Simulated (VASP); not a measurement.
The system is MnCO3.

```
Mn O C
1.0
     2.38890    1.37923    5.16918
    -2.38890    1.37923    5.16918
     0.00000   -2.75846    5.16918
Mn O C
2 6 2
Direct
  0.48988 0.48988 0.48988
  0.98988 0.98988 0.98988
  0.74104 0.46950 0.01014
  0.01014 0.74104 0.46950
  0.46950 0.01014 0.74104
  0.51014 0.96950 0.24104
  0.96950 0.24104 0.51014
  0.24104 0.51014 0.96950
  0.24032 0.24032 0.24032
  0.74032 0.74032 0.74032
```

The cell comes from a database or a generator and needn't be the stable form of this composition.

```yaml
Program: VASP 6.6.1
Task: single point
Functional: PBE
Potentials_or_basis: VASP PAW PBE potentials, release 64 (Mn_pv, O, C)
Cutoff: 520 eV
k_mesh: 7 × 7 × 7
Occupations: fermi-dirac, width 0.05 eV
Spin: collinear spin, ferromagnetic start
Starting_moments: "[4.0, 4.0, 0.0, 0.0, 0.0, 0.0, 0.0, 0.0, 0.0, 0.0] μB"
```

On this cell: pressure 4.9 GPa; largest force 0.371 eV/Å; net moment 10.00 μB per cell; site moments Mn +4.52; O +0.06; C +0.04 μB; band gap on the k mesh 1.77 eV, indirect (least direct gap 1.84 eV).

The same run follows on a disturbed copy (atoms moved at random, drawn with an rms of 0.05 Å):

```
CELL_PARAMETERS angstrom
2.38890 1.37923 5.16918
-2.38890 1.37923 5.16918
0.00000 -2.75846 5.16918
ATOMIC_POSITIONS crystal
Mn 0.49834 0.48235 0.49282
Mn 0.98133 0.99481 0.98889
O 0.75143 0.47151 0.99604
O 0.01183 0.74182 0.46479
O 0.46825 0.00853 0.74825
O 0.52321 0.96850 0.23955
O 0.97796 0.23625 0.50895
O 0.24647 0.50424 0.97384
C 0.23197 0.25090 0.23547
C 0.74159 0.73314 0.74676
```

Question: What changes?

Answer: The energy moves by +41.8 meV/atom; pressure 7.8 GPa; largest force 4.871 eV/Å; net moment 10.00 μB per cell; site moments Mn +4.53, +4.51; O +0.05, +0.06, +0.07; C +0.04, +0.03 μB; band gap on the k mesh 1.59 eV, indirect (least direct gap 1.65 eV).

Forces on the atoms (eV/Å):
```
Mn  -0.359  0.121 -0.219
Mn   0.282 -0.078  0.362
O    1.866 -3.804  0.182
O   -0.114 -0.111  0.186
O    0.120  0.025  0.029
O   -1.424 -0.374 -0.655
O   -1.092 -1.144 -0.414
O   -1.849  2.670 -0.250
C    4.599 -1.365  0.845
C   -2.029  4.059 -0.065
```

Stress tensor (GPa, compression positive):
```
 4.31 -5.04 -0.59
-5.04 15.99 -0.39
-0.59 -0.39  3.17
```

Caveats: an odd mesh through Γ misses points on the zone boundary, where band edges often lie; only a ferromagnetic start was run, and an antiferromagnetic order may lie lower in energy; the standard files for N, O and F lose accuracy on very short bonds (some runs).

Time and hardware: of two timed runs behind this (PBE single point; inputs of 10 atoms), the shorter needed 8.4 min of wall time and the longer 33 min, on one MPI rank of Intel Xeon Platinum 8488C (Sapphire Rapids). Launch command: `mpirun -np 1 vasp_std > vasp.out`. The hosts were shared with other jobs.
